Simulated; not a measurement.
**Si2Mo: the effect of functional**

Si2Mo:

```
Mo Si
1.0
    -1.60000    1.60000    3.93050
     1.60000   -1.60000    3.93050
     1.60000    1.60000   -3.93050
Mo Si
1 2
Direct
  0.00000 0.00000 0.00000
  0.66700 0.66700 0.00000
  0.33300 0.33300 0.00000
```

Alike in all runs:

```yaml
Program: an electronic-structure code
Task: band structure
Potentials_or_basis: all-electron LAPW, scalar-relativistic
Cutoff: 205 eV (chosen from the basis error)
Basis_error_allowed: 0.002 eV/atom
k_mesh: 12 × 12 × 12
Occupations: fermi-dirac, width 0.05 eV
Spin: no spin polarisation
```

Problem. One run gave: pressure -2.7 GPa; largest force 0.33 eV/Å. Which functional did it use?
A. r2SCAN
B. PBEsol
C. LDA

Solution. B.

| functional | pressure (GPa) | largest force (eV/Å) |
| --- | --- | --- |
| PBEsol | -2.7 | 0.33 |
| LDA | -6.1 | 0.38 |
| r2SCAN | -1.4 | 0.36 |

Time and hardware: 3 timed runs behind this (inputs of 3 atoms) took 17 to 20 s of wall time each, on 2 threads of Intel Xeon Platinum 8375C (Ice Lake). The hosts were shared with other jobs. The program was a development build.
